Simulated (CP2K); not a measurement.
# BaO2 (I4/mmm) in CP2K: further runs

Aim: see how the results for BaO2 move with the level of theory and the settings. Levels: PBE, LDA, PBEsol, r2SCAN, TB-mBJ. Tasks: band structure.

Program: CP2K 2026.2. These are calculated values, not measurements. Logs are shortened: lines on timing, memory, paths and dates and some standing lists are left out, and cuts for length are marked.

### Step 1. The crystal as given

The structure is tetragonal, space group I4/mmm (No. 139). Conventional cell: a = 3.802 Å, b = 3.802 Å, c = 6.779 Å, α = 90.00°, β = 90.00°, γ = 90.00°. Ba (site symmetry 4/mmm) is surrounded by 10 O at 2.65 to 2.79 Å. Around O (site symmetry 4mm) lie 1 O at 1.48 Å.

### Step 2. Band structure, PBE

bao2_bands.inp reads:

```
&GLOBAL
  PROJECT bao2_bands
  RUN_TYPE ENERGY_FORCE
  PRINT_LEVEL LOW
&END GLOBAL
&FORCE_EVAL
  METHOD QS
  STRESS_TENSOR ANALYTICAL
  &DFT
    BASIS_SET_FILE_NAME BASIS_MOLOPT_UZH
    POTENTIAL_FILE_NAME POTENTIAL_UZH
    &MGRID
      CUTOFF 600
      REL_CUTOFF 60
      NGRIDS 4
    &END MGRID
    &QS
      METHOD GPW
      EPS_DEFAULT 1.0E-9
    &END QS
    &KPOINTS
      SCHEME MONKHORST-PACK 10 10 10
      GAMMA_CENTERED T
      SYMMETRY T
      SYMMETRY_BACKEND SPGLIB
    &END KPOINTS
    &SCF
      SCF_GUESS ATOMIC
      EPS_SCF 1.0E-6
      MAX_SCF 100
      ADDED_MOS 12
      CHOLESKY OFF
      EPS_EIGVAL 1.0E-7
      &DIAGONALIZATION ON
        ALGORITHM STANDARD
      &END DIAGONALIZATION
      &MIXING ON
        METHOD BROYDEN_MIXING
        ALPHA 0.4
        BETA 1.5
        NBUFFER 8
      &END MIXING
      &SMEAR ON
        METHOD FERMI_DIRAC
        ELECTRONIC_TEMPERATURE [K] 580.226
      &END SMEAR
    &END SCF
    &XC
      &XC_FUNCTIONAL PBE
      &END XC_FUNCTIONAL
    &END XC
    &PRINT
      &KPOINTS ON
      &END KPOINTS
      &MULLIKEN ON
      &END MULLIKEN
      &MO ON
        ENERGIES T
        OCCUPATION_NUMBERS T
        &EACH
          QS_SCF 0
        &END EACH
        ADD_LAST NUMERIC
      &END MO
      &BAND_STRUCTURE
        FILE_NAME bands.bs
        ADDED_MOS 6
        &KPOINT_SET
          UNITS B_VECTOR
          NPOINTS 8
          SPECIAL_POINT GAMMA 0.00000000 0.00000000 0.00000000
          SPECIAL_POINT X 0.50000000 -0.50000000 0.00000000
          SPECIAL_POINT Y 0.50000000 -0.50000000 0.15726165
          SPECIAL_POINT S 0.32863083 -0.32863083 0.32863083
          SPECIAL_POINT GAMMA 0.00000000 0.00000000 0.00000000
          SPECIAL_POINT Z 0.50000000 0.50000000 -0.50000000
          SPECIAL_POINT S1 0.67136918 0.32863083 -0.32863083
          SPECIAL_POINT N 0.50000000 0.00000000 0.00000000
          SPECIAL_POINT P 0.75000000 -0.25000000 -0.25000000
          SPECIAL_POINT Y1 0.84273835 0.15726165 -0.50000000
          SPECIAL_POINT Z 0.50000000 0.50000000 -0.50000000
        &END KPOINT_SET
        &KPOINT_SET
          UNITS B_VECTOR
          NPOINTS 8
          SPECIAL_POINT X 0.50000000 -0.50000000 0.00000000
          SPECIAL_POINT P 0.75000000 -0.25000000 -0.25000000
        &END KPOINT_SET
      &END BAND_STRUCTURE
    &END PRINT
  &END DFT
  &SUBSYS
    &CELL
      ABC 4.3259028849 4.3259028849 4.3259028850
      ALPHA_BETA_GAMMA 127.8688408550 127.8688408541 76.8375971746
      PERIODIC XYZ
    &END CELL
    &COORD
      SCALED
      Ba  0.0000000000 0.0000000000 0.0000000000
      O   0.6093000000 0.6093000000 0.0000000000
      O   0.3907000000 0.3907000000 0.0000000000
    &END COORD
    &KIND Ba
      BASIS_SET TZVP-MOLOPT-PBE-GTH-q10
      POTENTIAL GTH-PBE-q10
    &END KIND
    &KIND O
      BASIS_SET TZVP-MOLOPT-PBE-GTH-q6
      POTENTIAL GTH-PBE-q6
    &END KIND
    &PRINT
      &ATOMIC_COORDINATES ON
      &END ATOMIC_COORDINATES
      &CELL ON
      &END CELL
      &SYMMETRY ON
      &END SYMMETRY
    &END PRINT
  &END SUBSYS
  &PRINT
    &FORCES ON
    &END FORCES
    &STRESS_TENSOR ON
    &END STRESS_TENSOR
  &END PRINT
&END FORCE_EVAL
```

Potentials or basis: POTENTIAL_UZH Ba GTH-PBE-q10, O GTH-PBE-q6; TZVP-MOLOPT-PBE-GTH basis.

Command:

```bash
$ OMP_NUM_THREADS=1 cp2k.psmp -i bao2_bands.inp -o bao2_bands.out
```

bao2_bands.out:

```text

 CP2K| version string:                                       CP2K version 2026.2
 CP2K| Input file name                                            bao2_bands.inp

 GLOBAL| Force Environment number                                              1
 GLOBAL| Basis set file name                                    BASIS_MOLOPT_UZH
 GLOBAL| Potential file name                                       POTENTIAL_UZH
 GLOBAL| MM Potential file name                                     MM_POTENTIAL
 GLOBAL| Coordinate file name                                      __STD_INPUT__
 GLOBAL| Method name                                                        CP2K
 GLOBAL| Project name                                                 bao2_bands
 GLOBAL| Run type                                                   ENERGY_FORCE
 GLOBAL| FFT library                                                       FFTW3
[... 8 lines left out ...]
 GLOBAL| CPU model name                          Intel(R) Xeon(R) Platinum 8488C

 CELL| Volume [angstrom^3]:                                            48.982715
 CELL| Vector a [angstrom]:       4.326     0.000     0.000   |a| =     4.325903
 CELL| Vector b [angstrom]:       0.985     4.212     0.000   |b| =     4.325903
 CELL| Vector c [angstrom]:      -2.655    -2.106     2.688   |c| =     4.325903
 CELL| Angle (b,c), alpha [degree]:                                   127.868841
 CELL| Angle (a,c), beta  [degree]:                                   127.868841
 CELL| Angle (a,b), gamma [degree]:                                    76.837597
 CELL| Numerically orthorhombic:                                              NO
 CELL| Periodicity                                                           XYZ

 CELL_REF| Volume [angstrom^3]:                                        48.982715
 CELL_REF| Vector a [angstrom     4.326     0.000     0.000   |a| =     4.325903
 CELL_REF| Vector b [angstrom     0.985     4.212     0.000   |b| =     4.325903
 CELL_REF| Vector c [angstrom    -2.655    -2.106     2.688   |c| =     4.325903
 CELL_REF| Angle (b,c), alpha [degree]:                               127.868841
 CELL_REF| Angle (a,c), beta  [degree]:                               127.868841
 CELL_REF| Angle (a,b), gamma [degree]:                                76.837597
 CELL_REF| Numerically orthorhombic:                                          NO
 CELL_REF| Periodicity                                                       XYZ
[... 9 lines left out ...]
 TOTAL NUMBERS AND MAXIMUM NUMBERS

  Total number of            - Atomic kinds:                                   2
                             - Atoms:                                          3
                             - Shell sets:                                     3
                             - Shells:                                        23
                             - Primitive Cartesian functions:                 16
                             - Cartesian basis functions:                     68
                             - Spherical basis functions:                     61

  Maximum angular momentum of- Orbital basis functions:                        3
                             - Local part of the GTH pseudopotential:          2
                             - Non-local part of the GTH pseudopotential:      3

 MODULE QUICKSTEP: ATOMIC COORDINATES IN ANGSTROM

   Atom Kind Element         X             Y             Z       Z(eff)     Mass
      1    1 Ba   56      0.000000      0.000000      0.000000  10.0000 137.3270
      2    2 O     8      3.235970      2.566527      0.000000   6.0000  15.9994
      3    2 O     8      2.074993      1.645728      0.000000   6.0000  15.9994

 Crystal Symmetry Information
       International Symbol:                                              I4/mmm
       Point Group Symbol:                                                 4/mmm
       Schoenflies Symbol:                                                D4h^17
       Number of Symmetry Operations:                                         16

 SCF PARAMETERS         Density guess:                                    ATOMIC
                        --------------------------------------------------------
                        max_scf:                                             100
[... 7 lines left out ...]
                        --------------------------------------------------------
                        level_shift [a.u.]:                             0.000000
                        added MOs                                        12    0
                        --------------------------------------------------------
                        Mixing method:                            BROYDEN_MIXING
[... 63 lines left out ...]
 *******************************************************************************

 Extrapolation method: initial_guess

 Number of electrons:                                                         22
 Number of occupied orbitals:                                                 11
 Number of molecular orbitals:                                                23

 Number of orbital functions:                                                 61
 Number of independent orbital functions:                                     61

 SCF WAVEFUNCTION OPTIMIZATION

  Step     Update method      Time    Convergence         Total energy    Change
  ------------------------------------------------------------------------------
     1 NoMix/Diag. 0.40E+00    9.9     1.05663365       -57.9415682579 -5.79E+01
     2 Broy./Diag. 0.40E+00   11.9     0.07404832       -55.7777000623  2.16E+00
     3 Broy./Diag. 0.40E+00   11.5     0.06289392       -57.1524385421 -1.37E+00
     4 Broy./Diag. 0.40E+00   11.1     0.04786287       -57.6449897524 -4.93E-01
     5 Broy./Diag. 0.40E+00   11.1     0.01701891       -57.4531819560  1.92E-01
     6 Broy./Diag. 0.40E+00   11.1     0.03017734       -57.5302265990 -7.70E-02
     7 Broy./Diag. 0.40E+00   11.3     0.00936880       -57.5572314031 -2.70E-02
     8 Broy./Diag. 0.40E+00   11.2     0.00201662       -57.5743979379 -1.72E-02
     9 Broy./Diag. 0.40E+00   11.1     0.00070888       -57.5673245921  7.07E-03
    10 Broy./Diag. 0.40E+00   11.2     0.00020510       -57.5679230618 -5.98E-04
    11 Broy./Diag. 0.40E+00   11.2     0.00016115       -57.5676838057  2.39E-04
    12 Broy./Diag. 0.40E+00   11.4     0.00003151       -57.5676680517  1.58E-05
    13 Broy./Diag. 0.40E+00   11.3     0.00002116       -57.5677082373 -4.02E-05
    14 Broy./Diag. 0.40E+00   11.3     0.00000462       -57.5677205681 -1.23E-05
    15 Broy./Diag. 0.40E+00   11.1     0.00000743       -57.5677261319 -5.56E-06
    16 Broy./Diag. 0.40E+00   11.1     0.00000099       -57.5677256108  5.21E-07

  *** SCF run converged in    16 steps ***

  Electronic density on regular grids:        -21.9999999802        0.0000000198
  Core density on regular grids:               21.9999999845       -0.0000000155
  Total charge density on r-space grids:        0.0000000043
  Total charge density g-space grids:           0.0000000043

  Overlap energy of the core charge distribution:               0.00000000000001
  Self energy of the core charge distribution:               -135.28607925453056
  Core Hamiltonian energy:                                     33.90674966042753
  Hartree energy:                                              54.62553432371701
  Exchange-correlation energy:                                -10.81393034042360
  Electronic entropic energy:                                  -0.00000000000076
  Fermi energy:                                                 0.30558488118374

  Total energy:                                               -57.56772561081039
  Total energy (extrapolated to T->0):                        -57.56772561081002

 MO| EIGENVALUES AND OCCUPATION NUMBERS FOR K POINT 1
 MO|
 MO|  Index      Eigenvalue [a.u.]        Eigenvalue [eV]             Occupation
 MO|      1              -0.697392             -18.977004               2.000000
 MO|      2              -0.511115             -13.908147               2.000000
 MO|      3              -0.296789              -8.076038               2.000000
 MO|      4              -0.168830              -4.594102               2.000000
 MO|      5              -0.144185              -3.923470               2.000000
 MO|      6              -0.134533              -3.660840               2.000000
[... 394 lines left out ...]
 MO|     22               0.871532              23.715605               0.000000
 MO|     23               0.896094              24.383955               0.000000
 MO| Sum:                                                              22.000000
 MO| E(Fermi):            0.305585 a.u.          8.315388 eV
 MO| Band gap:            0.159631 a.u.          4.343770 eV

 [... the levels of further k-points ...]

 !-----------------------------------------------------------------------------!
                     Mulliken Population Analysis

 #  Atom  Element  Kind  Atomic population                           Net charge
       1     Ba       1          8.385098                              1.614902
       2     O        2          6.807450                             -0.807450
       3     O        2          6.807452                             -0.807452
 # Total charge                             22.000000                 -0.000000

 !-----------------------------------------------------------------------------!

 KPOINTS| Band Structure Calculation
 KPOINTS| Number of k-point sets                                               2
 KPOINTS| Number of added MOs/bands                                            6
 KPOINTS| Number of k-points in set    1                                      81
 KPOINTS| In units of b-vector [2pi/Bohr]
 KPOINTS| Special point     1       GAMMA     0.000000     0.000000     0.000000
 KPOINTS| Special point     2           X     0.500000    -0.500000     0.000000
 KPOINTS| Special point     3           Y     0.500000    -0.500000     0.157262
 KPOINTS| Special point     4           S     0.328631    -0.328631     0.328631
 KPOINTS| Special point     5       GAMMA     0.000000     0.000000     0.000000
 KPOINTS| Special point     6           Z     0.500000     0.500000    -0.500000
 KPOINTS| Special point     7          S1     0.671369     0.328631    -0.328631
 KPOINTS| Special point     8           N     0.500000     0.000000     0.000000
 KPOINTS| Special point     9           P     0.750000    -0.250000    -0.250000
 KPOINTS| Special point    10          Y1     0.842738     0.157262    -0.500000
 KPOINTS| Special point    11           Z     0.500000     0.500000    -0.500000
 KPOINTS| Number of k-points in set    2                                       9
 KPOINTS| In units of b-vector [2pi/Bohr]
 KPOINTS| Special point     1           X     0.500000    -0.500000     0.000000
 KPOINTS| Special point     2           P     0.750000    -0.250000    -0.250000

 ENERGY| Total FORCE_EVAL ( QS ) energy [hartree]            -57.567722451992601

 FORCES| Atomic forces [hartree/bohr]
 FORCES|   Atom     x               y               z               |f|
 FORCES|      1  5.11780379E-09  4.06371483E-09 -9.58554623E-13   6.53495943E-09
 FORCES|      2  6.83894171E-03  5.42413387E-03 -9.06976242E-08   8.72882306E-03
 FORCES|      3 -6.83894681E-03 -5.42413791E-03  9.06985973E-08   8.72882957E-03
 FORCES| Sum     1.89750975E-11  1.50187840E-11  1.45685577E-14
 FORCES| Total atomic force                                       2.41995539E-11

 STRESS| Analytical stress tensor [bar]
 STRESS|                        x                   y                   z
 STRESS|      x        5.75945973374E+04   1.44702395124E+04  -9.51862206189E+00
 STRESS|      y        1.44702395124E+04   5.08261025715E+04  -7.55151901003E+00
 STRESS|      z       -9.51862206189E+00  -7.55151901003E+00   3.93438622445E+04
 STRESS| 1/3 Trace                                             4.92548540511E+04
 STRESS| Determinant                                           1.06933506765E+14

 STRESS| Eigenvectors and eigenvalues of the analytical stress tensor [bar]
 STRESS|                        1                   2                   3
 STRESS| Eigenvalues   3.93438572778E+04   3.93496312006E+04   6.90710736749E+04
 STRESS|      x           0.000133210582     -0.621397256032      0.783495649286
 STRESS|      y           0.000489793491      0.783495602802      0.621397135890
 STRESS|      z           0.999999871179     -0.000300974395     -0.000408726237
```

Run time: 3.4 min. Hardware: 1 thread of Intel Xeon Platinum 8488C (Sapphire Rapids), shared host; peak memory 0.54 GiB.

What came out:

| Quantity | Value |
| --- | --- |
| Free energy | -1566.4974 eV |
| Pressure | 4.9 GPa |
| Largest force | 0.449 eV/Å |
| Band gap on the k mesh | 2.19 eV, direct |
| Band gap along the path | 2.19 eV, direct |
| Mulliken charges | Ba +1.61; O -0.81 e |

Forces on the atoms (eV/Å):
```
Ba   0.000  0.000  0.000
O    0.352  0.279  0.000
O   -0.352 -0.279  0.000
```

Stress tensor (GPa, compression positive):
```
5.76 1.45 0.00
1.45 5.08 0.00
0.00 0.00 3.93
```

Levels at the corners of the path, in eV from the valence-band top:
```
point  band 7  band 8  band 9  band 10  band 11  band 12  band 13  band 14  band 15  band 16
    Γ   -6.28   -3.51   -3.51    -1.18    -1.18     3.36     4.72     5.21     7.33     7.36
    X   -5.68   -3.19   -3.13    -2.29    -0.24     4.92     6.38     6.62     8.00     9.08
    Y   -5.59   -4.02   -3.29    -1.57    -0.19     4.79     6.02     6.80     7.45     8.08
    S   -5.52   -4.42   -4.31    -0.29    -0.19     4.54     4.56     5.70     7.74     7.80
    Γ   -6.28   -3.51   -3.51    -1.18    -1.18     3.36     4.72     5.21     7.33     7.36
    Z   -5.28   -3.49   -3.49     0.00     0.00     2.19     4.42     6.00     8.06     8.69
   S1   -5.52   -4.42   -4.31    -0.29    -0.19     4.54     4.56     5.70     7.74     7.80
    N   -4.88   -4.74   -4.60    -0.47    -0.36     3.14     5.03     6.06     7.24     9.40
    P   -4.85   -3.25   -3.25    -1.20    -1.20     3.52     6.55     6.55     6.65    10.07
   Y1   -5.59   -4.02   -3.29    -1.57    -0.19     4.79     6.02     6.80     7.45     8.08
    Z   -5.28   -3.49   -3.49     0.00     0.00     2.19     4.42     6.00     8.06     8.69
    X   -5.68   -3.19   -3.13    -2.29    -0.24     4.92     6.38     6.62     8.00     9.08
    P   -4.85   -3.25   -3.25    -1.20    -1.20     3.52     6.55     6.55     6.65    10.07
```

Caveat: Mulliken charges move with the basis; spin-orbit coupling is left out, which moves the levels of the heavy elements; the basis of atomic orbitals isn't converged, which shifts pressures, moduli and gaps. PBE gaps usually lie below the measured ones, often by a third to a half.

(Continued in part 2 of 3.)
